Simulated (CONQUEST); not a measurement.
**Li2S under changes of volume**

One of the cells (15.344 Å³/atom); the others are scaled copies at fixed shape and fractional positions:

```xyz
6
Lattice="4.0227 0.0000 0.0000 0.0000 4.0227 0.0000 0.0000 0.0000 5.6890" Properties=species:S:1:pos:R:3 pbc="T T T"
S     0.0000    0.0000    0.0000
S     2.0114    2.0114    2.8445
Li    0.0000    2.0114    1.4223
Li    2.0114    0.0000    4.2668
Li    0.0000    2.0114    4.2668
Li    2.0114    0.0000    1.4223
```

| Property | Result |
| --- | --- |
| Program | CONQUEST 1.3 |
| Functional | PBEsol |
| Potentials or basis | PseudoDojo NC PBEsol, DZP, grid of 40 × 40 × 60 points |
| k mesh | 7 × 7 × 5 |
| Occupations | fermi-dirac, width 0.05 eV |
| Spin | no spin polarisation |

```tsv
volume (Å³/atom)	energy over the lowest point (meV/atom)	pressure (GPa)	gap on the mesh (eV)
14.423	?	?	?
14.730	5.83	2.4	3.22
15.037	2.18	1.4	3.24
15.344	0.29	0.6	3.26
15.650	0.00	-0.2	3.27
15.957	1.13	-0.9	3.29
16.264	3.56	-1.6	3.30
```

Problem. What does the run at 14.423 Å³/atom give?

Solution. Energy over the lowest point 11.40 meV/atom; pressure 3.4 GPa; gap on the mesh 3.20 eV.

Worked out: A Birch-Murnaghan fit of order 3 (a polynomial in V^(-2/3)) to the other rows has its minimum at 15.56 Å³/atom with B0 = V·E''(V) = 39 GPa and B' = 4.3. It gives 11.44 meV/atom at 14.423 Å³/atom, against the run's 11.40, and -dE/dV = 3.5 GPa, against 3.4. A straight line through the other rows of the gap, of slope 0.809 eV per unit of ln V, extrapolates to 3.21 eV, against the run's 3.20.

Energies are extrapolated to zero smearing.

Caveats: an odd mesh through Γ misses points on the zone boundary, where band edges often lie; the basis of atomic orbitals isn't converged, which shifts pressures, moduli and gaps; the run breaks the cell's symmetry a little (some runs).

Timing: 7 timed runs behind this (PBEsol equation of state) needed 43 to 52 s of wall time each (median 49 s), on one thread of Intel Xeon 6975P-C (Granite Rapids). Launch command: `OMP_NUM_THREADS=1 Conquest`. The hosts were shared with other jobs.
